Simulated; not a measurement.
Input file:

```yaml
crystal:
  lattice:
    - [1.500843248, 0.8665122532, 5.76671378]
    - [-1.500843248, 0.8665122532, 5.76671378]
    - [0.0, -1.7330245065, 5.76671378]
  atoms:
    - { symbol: Al, position: [0.80706128, 0.80706128, 0.80706128] }
    - { symbol: Al, position: [0.30673961, 0.30673961, 0.30673961] }
    - { symbol: O, position: [0.97182741, 0.97182741, 0.97182741] }
    - { symbol: O, position: [0.41787587, 0.41787587, 0.41787587] }
    - { symbol: O, position: [0.19349481, 0.19349481, 0.19349481] }
basis:
  ecutwfc: 420
kpoints:
  mp_grid: { grid: [12, 12, 12] }
hamiltonian:
  xc: lda
scf:
  occupations: { method: gaussian, width: 0.02 }
output:
  forces: true
  stress: true
  eigenvalues: true
relax:
  adjacent_minimum: "off"
  f_tol: 0.005
  max_steps: 80
  cell: { stress_tol: 0.05 }
```

Run as
```bash
dft run input.yaml --threads 1 --pin off --max-ram 2560MiB --backend cpu --events-out ev --progress --plain --runs-dir out
```

These are results of DFT LDA, scalar-relativistic, plane waves, PAW, not measurements.

From the run's log, abridged (iterations and final results):

```
SCF iter   1: F=—  HF=-2699.368921 eV  |F-HF|=—  |Δ(HF+E_count)|=         —  Δρ=1.53e-2  dr2=9.43e-2  ethr=1.77e-3  ⟨swp⟩=6.3  Hψ=19409  notcnv=0
SCF iter   2: F=—  HF=-2699.341309 eV  |F-HF|=—  |Δ(HF+E_count)|=   2.76e-2  Δρ=2.94e-3  dr2=2.77e-3  ethr=3.93e-4  ⟨swp⟩=2.9  Hψ=7229  notcnv=0  defer=184
SCF iter   3: F=—  HF=-2699.340367 eV  |F-HF|=—  |Δ(HF+E_count)|=   9.42e-4  Δρ=1.10e-3  dr2=2.78e-4  ethr=1.16e-5  ⟨swp⟩=3.0  Hψ=5321  notcnv=0  defer=189
SCF iter   4: F=—  HF=-2699.340256 eV  |F-HF|=—  |Δ(HF+E_count)|=   1.10e-4  Δρ=7.31e-5  dr2=2.40e-6  ethr=1.16e-6  ⟨swp⟩=2.0  Hψ=4734  notcnv=0  defer=189
SCF iter   5: F=—  HF=-2699.340255 eV  |F-HF|=—  |Δ(HF+E_count)|=   1.63e-6  Δρ=1.71e-5  dr2=5.79e-8  ethr=9.98e-9  ⟨swp⟩=2.0  Hψ=4606  notcnv=0  defer=189
SCF iter   6: F=-2699.340255 eV  HF=-2699.340255 eV  |F-HF|=4.91e-9  |Δ(HF+E_count)|=   8.49e-9  Δρ=5.20e-6  dr2=6.87e-9  ethr=2.41e-10  ⟨swp⟩=6.1  Hψ=15782  notcnv=0
SCF 1 converged in 6 iterations: F = -2699.340255 eV  dr2 = 6.87e-9
relax step   1: F+E_penalty+E_count = -2699.34025483 eV  Δ(F+E_penalty+E_count) = +0.000e0 eV  max|allowed force component| = 1.856e-2 eV/Å  Δτ_max = 0.0000 Å  P = -3.911 GPa  Ω = 44.998 Å³  (6 SCF iters, dr2 threshold 1.00e-7 eV, accepted)
Crystal: 5 atoms, lattice volume = 44.639 Å³
Basis set: ecut = 420 eV, 829 PW (Γ), FFT grids on a1−a3, a2−a3, a3
Initial density: handed on by an earlier stage of this run
Initial wavefunctions: those handed on with the density
SCF iter   1: F=—  HF=-2699.350183 eV  |F-HF|=—  |Δ(HF+E_count)|=         —  Δρ=1.79e-3  dr2=1.25e-3  ethr=5.15e-6  ⟨swp⟩=2.1  Hψ=18795  notcnv=0
SCF iter   2: F=—  HF=-2699.349780 eV  |F-HF|=—  |Δ(HF+E_count)|=   4.03e-4  Δρ=3.35e-4  dr2=4.58e-5  ethr=5.15e-6  ⟨swp⟩=2.0  Hψ=5044  notcnv=0
SCF iter   3: F=—  HF=-2699.349759 eV  |F-HF|=—  |Δ(HF+E_count)|=   2.10e-5  Δρ=1.22e-4  dr2=4.78e-6  ethr=1.91e-7  ⟨swp⟩=2.0  Hψ=5092  notcnv=0
SCF iter   4: F=-2699.349757 eV  HF=-2699.349757 eV  |F-HF|=4.29e-8  |Δ(HF+E_count)|=   2.35e-6  Δρ=1.34e-5  dr2=6.27e-8  ethr=1.99e-8  ⟨swp⟩=2.0  Hψ=5411  notcnv=0
SCF iter   5: F=-2699.349757 eV  HF=-2699.349757 eV  |F-HF|=2.05e-9  |Δ(HF+E_count)|=   1.88e-8  Δρ=3.47e-6  dr2=3.50e-9  ethr=2.61e-10  ⟨swp⟩=2.1  Hψ=4840  notcnv=0
SCF iter   6: F=-2699.349757 eV  HF=-2699.349757 eV  |F-HF|=1.06e-10  |Δ(HF+E_count)|=  9.24e-10  Δρ=7.09e-7  dr2=1.77e-10  ethr=1.46e-11  ⟨swp⟩=1.0  Hψ=8889  notcnv=0
SCF 2 converged in 6 iterations: F = -2699.349757 eV  dr2 = 1.77e-10
relax step   2: F+E_penalty+E_count = -2699.34975676 eV  Δ(F+E_penalty+E_count) = -9.502e-3 eV  max|allowed force component| = 3.198e-2 eV/Å  Δτ_max = 0.0014 Å  P = -2.068 GPa  Ω = 44.639 Å³  energy of the carried Pulay correction = +2.553e-3 eV  (6 SCF iters, dr2 threshold 5.00e-7 eV, accepted)
Crystal: 5 atoms, lattice volume = 44.239 Å³
Basis set: ecut = 420 eV, 817 PW (Γ), FFT grids on a1−a3, a2−a3, a3
SCF iter   1: F=—  HF=-2699.355782 eV  |F-HF|=—  |Δ(HF+E_count)|=         —  Δρ=2.02e-3  dr2=1.63e-3  ethr=6.84e-6  ⟨swp⟩=1.0  Hψ=17061  notcnv=0
SCF iter   2: F=—  HF=-2699.355246 eV  |F-HF|=—  |Δ(HF+E_count)|=   5.36e-4  Δρ=3.75e-4  dr2=6.45e-5  ethr=6.80e-6  ⟨swp⟩=2.0  Hψ=5645  notcnv=0
SCF iter   3: F=—  HF=-2699.355216 eV  |F-HF|=—  |Δ(HF+E_count)|=   2.97e-5  Δρ=1.31e-4  dr2=5.54e-6  ethr=2.69e-7  ⟨swp⟩=2.2  Hψ=5103  notcnv=0
SCF iter   4: F=-2699.355213 eV  HF=-2699.355213 eV  |F-HF|=7.31e-8  |Δ(HF+E_count)|=   2.89e-6  Δρ=1.61e-5  dr2=1.04e-7  ethr=2.31e-8  ⟨swp⟩=2.2  Hψ=5482  notcnv=0
SCF iter   5: F=-2699.355213 eV  HF=-2699.355213 eV  |F-HF|=1.60e-9  |Δ(HF+E_count)|=   3.49e-8  Δρ=3.52e-6  dr2=3.47e-9  ethr=4.33e-10  ⟨swp⟩=2.0  Hψ=4816  notcnv=0
SCF iter   6: F=-2699.355213 eV  HF=-2699.355213 eV  |F-HF|=1.77e-10  |Δ(HF+E_count)|=  7.84e-10  Δρ=9.44e-7  dr2=2.49e-10  ethr=1.44e-11  ⟨swp⟩=1.0  Hψ=8925  notcnv=0
SCF 3 converged in 6 iterations: F = -2699.355213 eV  dr2 = 2.49e-10
relax step   3: F+E_penalty+E_count = -2699.35521335 eV  Δ(F+E_penalty+E_count) = -5.457e-3 eV  max|allowed force component| = 1.409e-2 eV/Å  Δτ_max = 0.0023 Å  P = +0.068 GPa  Ω = 44.239 Å³  energy of the carried Pulay correction = +5.425e-3 eV  (6 SCF iters, dr2 threshold 5.00e-7 eV, accepted)
Crystal: 5 atoms, lattice volume = 44.252 Å³
SCF iter   1: F=—  HF=-2699.355131 eV  |F-HF|=—  |Δ(HF+E_count)|=         —  Δρ=9.36e-5  dr2=4.24e-6  ethr=1.77e-8  ⟨swp⟩=1.0  Hψ=16115  notcnv=0
SCF iter   2: F=—  HF=-2699.355129 eV  |F-HF|=—  |Δ(HF+E_count)|=   1.41e-6  Δρ=2.37e-5  dr2=1.91e-7  ethr=1.77e-8  ⟨swp⟩=2.4  Hψ=4941  notcnv=0
SCF iter   3: F=-2699.355129 eV  HF=-2699.355129 eV  |F-HF|=4.43e-9  |Δ(HF+E_count)|=   6.97e-8  Δρ=7.35e-6  dr2=9.88e-9  ethr=7.96e-10  ⟨swp⟩=2.5  Hψ=4860  notcnv=0
SCF iter   4: F=-2699.355129 eV  HF=-2699.355129 eV  |F-HF|=2.41e-10  |Δ(HF+E_count)|=   3.42e-9  Δρ=1.05e-6  dr2=3.07e-10  ethr=4.12e-11  ⟨swp⟩=2.3  Hψ=5462  notcnv=0
SCF iter   5: F=-2699.355129 eV  HF=-2699.355129 eV  |F-HF|=2.73e-12  |Δ(HF+E_count)|=  9.23e-11  Δρ=1.59e-7  dr2=6.06e-12  ethr=1.28e-12  ⟨swp⟩=2.0  Hψ=4909  notcnv=0
SCF iter   6: F=-2699.355129 eV  HF=-2699.355129 eV  |F-HF|=4.55e-13  |Δ(HF+E_count)|=  1.36e-12  Δρ=3.42e-8  dr2=2.85e-13  ethr=1.00e-12  ⟨swp⟩=1.0  Hψ=7182  notcnv=0
SCF 4 converged in 6 iterations: F = -2699.355129 eV  dr2 = 2.85e-13
relax step   4: F+E_penalty+E_count = -2699.35512923 eV  Δ(F+E_penalty+E_count) = +8.413e-5 eV  max|allowed force component| = 6.849e-3 eV/Å  Δτ_max = 0.0005 Å  P = -0.001 GPa  Ω = 44.252 Å³  energy of the carried Pulay correction = +5.332e-3 eV  (6 SCF iters, dr2 threshold 1.24e-8 eV, accepted)
SCF iter   1: F=—  HF=-2699.355139 eV  |F-HF|=—  |Δ(HF+E_count)|=         —  Δρ=9.34e-5  dr2=2.76e-6  ethr=1.03e-8  ⟨swp⟩=2.2  Hψ=17506  notcnv=0
SCF iter   2: F=—  HF=-2699.355138 eV  |F-HF|=—  |Δ(HF+E_count)|=   9.80e-7  Δρ=3.89e-5  dr2=3.14e-7  ethr=1.03e-8  ⟨swp⟩=3.0  Hψ=5312  notcnv=0
SCF iter   3: F=—  HF=-2699.355138 eV  |F-HF|=—  |Δ(HF+E_count)|=   8.72e-8  Δρ=8.53e-6  dr2=1.05e-8  ethr=1.31e-9  ⟨swp⟩=2.1  Hψ=5093  notcnv=0
SCF iter   4: F=-2699.355138 eV  HF=-2699.355138 eV  |F-HF|=4.93e-10  |Δ(HF+E_count)|=   1.32e-9  Δρ=1.72e-6  dr2=7.27e-10  ethr=4.39e-11  ⟨swp⟩=2.4  Hψ=5333  notcnv=0
SCF iter   5: F=-2699.355138 eV  HF=-2699.355138 eV  |F-HF|=3.64e-12  |Δ(HF+E_count)|=  1.79e-10  Δρ=2.66e-7  dr2=1.10e-11  ethr=3.03e-12  ⟨swp⟩=2.0  Hψ=4893  notcnv=0
SCF iter   6: F=-2699.355138 eV  HF=-2699.355138 eV  |F-HF|=4.55e-13  |Δ(HF+E_count)|=    0.00e0  Δρ=7.51e-8  dr2=7.85e-13  ethr=1.00e-12  ⟨swp⟩=1.0  Hψ=7183  notcnv=0
SCF 5 converged in 6 iterations: F = -2699.355138 eV  dr2 = 7.85e-13
relax step   5: F+E_penalty+E_count = -2699.35513776 eV  Δ(F+E_penalty+E_count) = -8.531e-6 eV  max|allowed force component| = 2.763e-3 eV/Å  Δτ_max = 0.0008 Å  P = +0.001 GPa  Ω = 44.252 Å³  energy of the carried Pulay correction = +5.335e-3 eV  (6 SCF iters, dr2 threshold 2.93e-9 eV, accepted)
Initial wavefunctions: pseudopotential atomic-orbital guess (no wavefunctions were taken with the density)
SCF iter   1: F=—  HF=-2699.350161 eV  |F-HF|=—  |Δ(HF+E_count)|=         —  Δρ=2.00e-4  dr2=2.51e-6  ethr=1.74e-8  ⟨swp⟩=3.2  Hψ=28324  notcnv=0
SCF iter   2: F=—  HF=-2699.350161 eV  |F-HF|=—  |Δ(HF+E_count)|=   2.94e-7  Δρ=8.83e-5  dr2=4.46e-7  ethr=1.05e-8  ⟨swp⟩=2.8  Hψ=5437  notcnv=0
SCF iter   3: F=—  HF=-2699.350161 eV  |F-HF|=—  |Δ(HF+E_count)|=   8.80e-8  Δρ=1.77e-5  dr2=1.97e-8  ethr=1.86e-9  ⟨swp⟩=1.0  Hψ=3213  notcnv=0
SCF iter   4: F=—  HF=-2699.350161 eV  |F-HF|=—  |Δ(HF+E_count)|=   3.50e-9  Δρ=1.20e-6  dr2=2.30e-10  ethr=8.19e-11  ⟨swp⟩=2.0  Hψ=4936  notcnv=0
SCF iter   5: F=-2699.350161 eV  HF=-2699.350161 eV  |F-HF|=1.18e-11  |Δ(HF+E_count)|=  2.77e-11  Δρ=3.22e-7  dr2=2.35e-11  ethr=1.00e-12  ⟨swp⟩=2.2  Hψ=4867  notcnv=0
SCF iter   6: F=-2699.350161 eV  HF=-2699.350161 eV  |F-HF|=9.09e-13  |Δ(HF+E_count)|=  3.64e-12  Δρ=4.41e-8  dr2=4.86e-13  ethr=1.00e-12  ⟨swp⟩=3.0  Hψ=10824  notcnv=0
SCF 6 converged in 6 iterations: F = -2699.350161 eV  dr2 = 4.86e-13
Crystal: 5 atoms, lattice volume = 44.218 Å³
SCF iter   1: F=—  HF=-2699.350430 eV  |F-HF|=—  |Δ(HF+E_count)|=         —  Δρ=1.79e-4  dr2=1.21e-5  ethr=5.21e-8  ⟨swp⟩=1.0  Hψ=16094  notcnv=0
SCF iter   2: F=—  HF=-2699.350426 eV  |F-HF|=—  |Δ(HF+E_count)|=   3.98e-6  Δρ=3.09e-5  dr2=3.85e-7  ethr=5.03e-8  ⟨swp⟩=2.0  Hψ=4969  notcnv=0
SCF iter   3: F=-2699.350426 eV  HF=-2699.350426 eV  |F-HF|=2.94e-8  |Δ(HF+E_count)|=   1.97e-7  Δρ=1.16e-5  dr2=4.13e-8  ethr=1.60e-9  ⟨swp⟩=2.0  Hψ=5181  notcnv=0
SCF iter   4: F=-2699.350426 eV  HF=-2699.350426 eV  |F-HF|=6.41e-10  |Δ(HF+E_count)|=   2.43e-8  Δρ=1.45e-6  dr2=8.45e-10  ethr=1.72e-10  ⟨swp⟩=2.4  Hψ=5551  notcnv=0
SCF iter   5: F=-2699.350426 eV  HF=-2699.350426 eV  |F-HF|=1.27e-11  |Δ(HF+E_count)|=  2.83e-10  Δρ=3.26e-7  dr2=2.69e-11  ethr=3.52e-12  ⟨swp⟩=2.0  Hψ=4804  notcnv=0
SCF iter   6: F=-2699.350426 eV  HF=-2699.350426 eV  |F-HF|=1.82e-12  |Δ(HF+E_count)|=  6.37e-12  Δρ=7.82e-8  dr2=2.00e-12  ethr=1.00e-12  ⟨swp⟩=1.0  Hψ=7182  notcnv=0
SCF 7 converged in 6 iterations: F = -2699.350426 eV  dr2 = 2.00e-12
relax step   7: F+E_penalty+E_count = -2699.35042578 eV  Δ(F+E_penalty+E_count) = -2.646e-4 eV  max|allowed force component| = 1.999e-4 eV/Å  Δτ_max = 0.0001 Å  P = -0.004 GPa  Ω = 44.218 Å³  energy of the carried Pulay correction = +2.435e-4 eV  (6 SCF iters, dr2 threshold 1.03e-7 eV, accepted)
SCF iter   1: F=—  HF=-2699.350217 eV  |F-HF|=—  |Δ(HF+E_count)|=         —  Δρ=8.01e-6  dr2=4.14e-9  ethr=1.30e-8  ⟨swp⟩=3.1  Hψ=28321  notcnv=0
SCF iter   2: F=—  HF=-2699.350216 eV  |F-HF|=—  |Δ(HF+E_count)|=   9.51e-7  Δρ=3.52e-6  dr2=7.37e-10  ethr=1.72e-11  ⟨swp⟩=2.0  Hψ=5141  notcnv=0
SCF iter   3: F=-2699.350216 eV  HF=-2699.350216 eV  |F-HF|=5.91e-12  |Δ(HF+E_count)|=  1.33e-10  Δρ=7.78e-7  dr2=3.82e-11  ethr=3.07e-12  ⟨swp⟩=1.2  Hψ=3447  notcnv=0
SCF iter   4: F=-2699.350216 eV  HF=-2699.350216 eV  |F-HF|=0.00e0  |Δ(HF+E_count)|=  6.37e-12  Δρ=5.04e-8  dr2=4.64e-13  ethr=1.00e-12  ⟨swp⟩=1.0  Hψ=3213  notcnv=0
SCF iter   5: F=-2699.350216 eV  HF=-2699.350216 eV  |F-HF|=4.55e-13  |Δ(HF+E_count)|=    0.00e0  Δρ=1.33e-8  dr2=4.11e-14  ethr=1.00e-12  ⟨swp⟩=1.0  Hψ=3213  notcnv=0
SCF iter   6: F=-2699.350216 eV  HF=-2699.350216 eV  |F-HF|=9.09e-13  |Δ(HF+E_count)|=  9.09e-13  Δρ=3.38e-9  dr2=3.29e-15  ethr=1.00e-12  ⟨swp⟩=1.0  Hψ=3213  notcnv=0
SCF iter   7: F=-2699.350216 eV  HF=-2699.350216 eV  |F-HF|=4.55e-13  |Δ(HF+E_count)|=  9.09e-13  Δρ=6.98e-10  dr2=1.59e-16  ethr=1.00e-12  ⟨swp⟩=1.0  Hψ=7182  notcnv=0
SCF 8 converged in 7 iterations: F = -2699.350216 eV  dr2 = 1.59e-16
SCF converged after 7 iterations
Free energy (F): -2699.350216 eV
Harris-Foulkes:  -2699.350216 eV  (|F-HF|=4.55e-13)
Internal energy: -2699.350216 eV  (E = F + TS)
E sigma→0 (E₀):  -2699.350216 eV
Fermi energy:    9.920158 eV
--- Per-component energies (eV) ---
  E_band       = 16.919192
  E_kinetic    = 587.963185
  E_local      = -1025.221707  (includes V_loc(G=0)·N_el)
  E_nonlocal   = 170.112503
  E_hartree    = 375.324635
  E_xc         = -301.586010
  E_vxc        = -345.370702  (∫ρ·V_xc dr)
  E_paw        = -1330.526429  (= ΣΔE_a)
  E_vpaw       = -121.221145  (= ΣTr[D̂ρ^β])
  E_aug_tail   = 0.007788  (compensation charges beyond the density's cutoff)
  E_ewald      = -1175.826379
  E_core_change = 0.402198  (= ΣΔE_core)
  E_smearing   =  0.000000  (= −TS)
--- Forces (eV/Å), atoms counted from 1 ---
  atom   1  Al     0.00000000     0.00000000    -0.00020275
  atom   2  Al     0.00000000     0.00000000     0.00008502
  atom   3  O      0.00000000     0.00000000     0.00016289
  atom   4  O      0.00000000     0.00000000    -0.00018804
  atom   5  O      0.00000000     0.00000000     0.00009960
--- Stress (GPa, compression-positive) ---
       -0.005951       0.000000       0.000000
        0.000000      -0.005951       0.000000
        0.000000       0.000000      -0.014341
  P = ⅓ Tr σ = -0.0087 GPa (-0.087 kbar)
--- Band table (eV; the first three rows and the last of 189) ---
  k-point 0: bands = ["-11.9848", "-10.1466", "-8.9876", "2.6053", "3.1871", "3.8053", "3.8053", "5.7335", "5.7335", "6.6650", "6.6650", "7.7412", "12.0991", "15.3537", "15.5638", "20.0877", "20.0877"]
  k-point 1: bands = ["-11.9078", "-10.1057", "-8.9546", "2.4090", "3.1295", "3.7589", "3.8094", "5.6113", "5.6445", "6.3811", "6.6727", "7.6396", "12.5007", "15.5832", "15.7348", "19.8235", "20.3053"]
  k-point 2: bands = ["-11.6869", "-9.9890", "-8.8708", "1.9369", "2.8905", "3.6369", "3.7710", "5.1899", "5.4264", "5.9808", "6.6734", "7.3820", "13.3768", "15.8699", "16.3471", "19.3010", "19.9241"]
  k-point 188: bands = ["-11.6853", "-10.8810", "-8.4685", "1.5059", "3.7879", "3.7879", "5.5350", "5.8140", "5.8140", "5.9428", "6.5987", "6.5987", "13.5218", "14.2717", "15.2897", "20.0143", "20.0143"]
--- Relaxed structure (6 steps of the walk, 6 accepted, 2 SCFs on fresh bases) ---
  F+E_penalty+E_count = -2699.35021609 eV   max|allowed force component| = 1.941e-4 eV/Å   (the final SCF, on the basis selected at the relaxed cell)
  cell:  # Å, volume = 44.2176 Å³
    - [1.49410552, 0.86262222, 5.71797427]
    - [-1.49410552, 0.86262222, 5.71797427]
    - [0.0, -1.72524445, 5.71797427]
  atoms:
    - { symbol: Al, position: [0.80702128, 0.80702128, 0.80702128] }
    - { symbol: Al, position: [0.30665843, 0.30665843, 0.30665843] }
    - { symbol: O, position: [0.97186158, 0.97186158, 0.97186158] }
    - { symbol: O, position: [0.41789121, 0.41789121, 0.41789121] }
    - { symbol: O, position: [0.19356645, 0.19356645, 0.19356645] }
```

The relaxation met its thresholds.

Time: 3.4 min on 1 thread of Intel(R) Xeon(R) Processor @ 2.50GHz (Skylake/Cascade Lake), on a shared host, peak memory 0.46 GiB.